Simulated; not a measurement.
Theory: DFT PBE, scalar-relativistic, plane waves, PAW. All cells share a 420 eV cutoff and Γ-centred k meshes spaced at most about 0.3 Å⁻¹ (about 0.25 or finer for metals, 2π included). Collinear spin in cells that started with moments and kept them past the coarse steps, no spin elsewhere.

These are static total energies at zero pressure. Lower structures may exist.

Task: Order these relaxed structures of CrWN₂ by energy, lowest first, with the energy over the lowest of them.
A. Space group I4/mmm (No. 139), tetragonal, a = 3.999 Å, c = 5.885 Å. Cr has 4 N at 2.00 Å and 6 W at 2.83–2.94 Å; around W lie 4 N at 2.00 Å and 6 Cr at 2.83–2.94 Å; around N lie 2 Cr at 2.00 Å and 2 W at 2.00 Å.
B. Space group P-3m1 (No. 164), trigonal, a = 2.802 Å, c = 5.437 Å. Cr has 6 N at 2.06 Å and 2 W at 2.72 Å; around W lie 6 N at 2.17 Å, 2 Cr at 2.72 Å and 6 W at 2.80 Å; N is surrounded by 3 Cr at 2.06 Å and 3 W at 2.17 Å.
C. Space group R3m (No. 160), trigonal, a = 2.900 Å, c = 15.843 Å. Cr is surrounded by 6 N at 2.10–2.13 Å, 1 W at 2.63 Å, 6 Cr at 2.90 Å and 3 W at 3.13 Å; around W lie 6 N at 2.14–2.16 Å, 1 Cr at 2.63 Å, 6 W at 2.90 Å and 3 Cr at 3.13 Å; around N on its first site lie 3 Cr at 2.13 Å and 3 W at 2.14 Å; N on its second site is surrounded by 3 Cr at 2.10 Å and 3 W at 2.16 Å.
D. Space group P4/mmm (No. 123), tetragonal, a = 3.031 Å, c = 4.213 Å. Cr is surrounded by 6 N at 2.11–2.14 Å and 8 W at 3.01 Å; around W lie 6 N at 2.11–2.14 Å and 8 Cr at 3.01 Å; around N on its first site lie 2 Cr at 2.11 Å and 4 W at 2.14 Å; around N on its second site lie 2 W at 2.11 Å and 4 Cr at 2.14 Å.

Result: B (0 meV/atom), C (32 meV/atom), D (223 meV/atom), A (330 meV/atom). Forms: B P-3m1, moments up to 0.0 μB; C R3m, moments up to 2.0 μB; D Cr and W ordered on rock salt sites, P4/mmm, moments up to 2.2 μB; A I4/mmm, moments up to 1.8 μB. Counting N atoms around Cr and W (those within 1.25 times the shortest such distance or 1.15 times the sum of covalent radii): B has Cr 6, W 6; C has Cr 6, W 6; D has Cr 6, W 6; A has Cr 4, W 4.

These runs have no spin–orbit coupling, which can matter for W. Another magnetic order may lie lower. The R3m cell at 9.6 Å³/atom was relaxed from a Materials Project cell. Cells relaxed within their symmetry can be saddle points. Some candidate types were left out of the draw beforehand, so a known form may be missing.

Run times: 4 of the runs behind this (PBE cell relaxation; inputs of 4 atoms) took 3.3 to 28 min of wall time each, on one thread of Arm Neoverse V2. Launch command: `dft run input.yaml --threads 1 --pin off --max-ram 2560MiB --backend cpu --events-out ev --progress --plain --runs-dir out`. The hosts were shared, and the program was a development build.
